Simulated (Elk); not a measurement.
Doping Al2Cu through the nuclear charge of Al

In a virtual crystal each site holds one averaged atom with a fractional nuclear charge, a model of a random alloy or of doping without local disorder.

The cell is held:

```
cell (Å)
  4.1052 0.0000 0.0000
  0.0000 4.1052 0.0000
  0.0000 0.0000 2.8913
atom  nuclear charge  fractional position
  1  13.00  0.5000 0.0000 0.5000
  2  13.00  0.0000 0.5000 0.5000
  3  29.00  0.0000 0.0000 0.0000
```

The cell is Materials Project entry mp-12794, used as a structure alone.

Level of theory: DFT with PBEsol, scalar-relativistic, in Elk 11.2.3 (with local patches); a Γ-centred 8×8×11 k mesh, Fermi–Dirac smearing of 0.054 eV, R·Kmax = 7.5, lmax = 8, sphere radii Al 2.15, Cu 2.35 bohr, no spin polarisation. all-electron APW+lo with Dirac cores.

Elk's basis wasn't converged run by run.

Atoms 1, 2 change charge, and the electrons follow. A fractional atom takes the basis of the next heavier element. The Cu 3s level counts as depth below the Fermi level (valence top where gapped). N(EF) comes from the interpolated density of states, gaps from the mesh and a band path.

```json
{"charges": "12.80 (Mg–Al)", "gap (eV)": "0.00", "N(EF), interpolated DOS (states/eV/atom)": "0.31", "sphere electrons − Z, atom 1": "-1.809", "interstitial electrons": "4.282", "Cu 3s (eV)": "113.51"}
{"charges": "13.00 (Al)", "gap (eV)": "0.00", "N(EF), interpolated DOS (states/eV/atom)": "0.32", "sphere electrons − Z, atom 1": "-1.882", "interstitial electrons": "4.429", "Cu 3s (eV)": "113.71"}
{"charges": "13.20 (Al–Si)", "gap (eV)": "0.00", "N(EF), interpolated DOS (states/eV/atom)": "0.37", "sphere electrons − Z, atom 1": "?", "interstitial electrons": "4.541", "Cu 3s (eV)": "113.71"}
{"charges": "13.30 (Al–Si)", "gap (eV)": "0.00", "N(EF), interpolated DOS (states/eV/atom)": "0.37", "sphere electrons − Z, atom 1": "-1.960", "interstitial electrons": "?", "Cu 3s (eV)": "113.66"}
{"charges": "host + 0.60 e on a uniform background", "gap (eV)": "0.00", "N(EF), interpolated DOS (states/eV/atom)": "0.34", "sphere electrons − Z, atom 1": "-1.797", "interstitial electrons": "4.757", "Cu 3s (eV)": "113.98"}
```

(1) What belongs in the row "13.20 (Al–Si)", column "sphere electrons − Z, atom 1"?

(2) Fill in "interstitial electrons" for the row "13.30 (Al–Si)".

(3) One more run of the series gave gap (eV) = 0.00, N(EF), interpolated DOS (states/eV/atom) = 0.36, sphere electrons − Z, atom 1 = -1.924, interstitial electrons = 4.514, Cu 3s (eV) = 113.74. Which charges did it have?

(4) Test the rigid-band picture on the row 12.80 (Mg–Al).

## Answers

(1) -1.936.

(2) 4.591.

(3) 13.15 (Al–Si). Other candidates weren't computed, and some may come near.

(4) It removes 0.40 electrons a cell. With a mean N(EF) of 0.95 states/eV a cell, rigid bands would move the Fermi level by -0.42 eV. The Cu 3s level deepens by -0.20 eV. The two needn't agree, since the added charge also shifts the potential at the watched atom.

Cost: 6 timed runs behind this (inputs of 3 atoms) took 57 to 67 s of wall time each (median 62 s), on one thread of Arm Neoverse V1. Launch command: `OMP_NUM_THREADS=1 elk`. The machines were shared with other jobs.
